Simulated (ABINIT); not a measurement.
Write the native input for ABINIT 10.8.3 (patched build) that does the following.

```
Task                : equation of state
Functional          : r2SCAN
Potentials or basis : JTH PAW PBE v2.0
Cutoff              : 517 eV
k mesh              : 9 × 9 × 9
Occupations         : fermi-dirac, width 0.05 eV
Spin                : no spin polarisation
Fine-grid cutoff    : 1034.03 eV
```

AlIr:

```
CELL_PARAMETERS angstrom
2.99455 0.00000 0.00000
0.00000 2.99455 0.00000
0.00000 0.00000 2.99455
ATOMIC_POSITIONS crystal
Ir 0.50000 0.50000 0.50000
Al 0.00000 0.00000 0.00000
```

The cell comes from a database or a generator and needn't be the stable form of this composition.

The input as run:

run.abi

```
# Datasets: one volume each
ndtset 7
getwfk -1
scalecart1 3*0.9795861087
scalecart2 3*0.9864848297
scalecart3 3*0.9932883884
scalecart4 3*1.0000000000
scalecart5 3*1.0066227096
scalecart6 3*1.0131594038
scalecart7 3*1.0196128224

# Pseudopotentials
pp_dirpath "./"
pseudos "Ir.GGA_PBE-JTH.xml, Al.GGA_PBE-JTH.xml"

# Structure
acell 2.99455485 2.99455485 2.99455485 Angstrom
rprim
     1.0000000000     0.0000000000     0.0000000000
     0.0000000000     1.0000000000     0.0000000000
     0.0000000000     0.0000000000     1.0000000000
ntypat 2
znucl 77 13
natom 2
typat 1 2
xred
     0.5000000000     0.5000000000     0.5000000000
     0.0000000000     0.0000000000     0.0000000000

# Plane-wave basis
ecut 19.0
pawecutdg 38.0

# k points
kptopt 1
ngkpt 9 9 9
nshiftk 1
shiftk 0.0 0.0 0.0

# Exchange and correlation
ixc -497498
usekden 1
pawxcdev 0

# Bands and occupations
nband 13
occopt 3
tsmear 0.05 eV

# SCF cycle
nstep 100
tolvrs 1.0e-7

# Output
iomode 3
prtwf 1
prtden 0
prteig 0
prtebands 0
enunit 2
```

Potentials or basis: JTH PAW PBE v2.0.

Run with:

```sh
$ abinit run.abi > log 2>&1
```

Results of the run:

```yaml
Equilibrium_volume: 13.44 Å³/atom
Bulk_modulus: 249 GPa
Pressure_derivative_of_the_bulk_modulus: 4.3
```

Caveat: pressures at fixed basis lie under the slope of the energies; the PAW data sets were made with another functional, which shifts forces and pressure a little.

Run time: 4 min on 1 thread of Arm Neoverse V1 (shared host), peak memory 0.15 GiB.
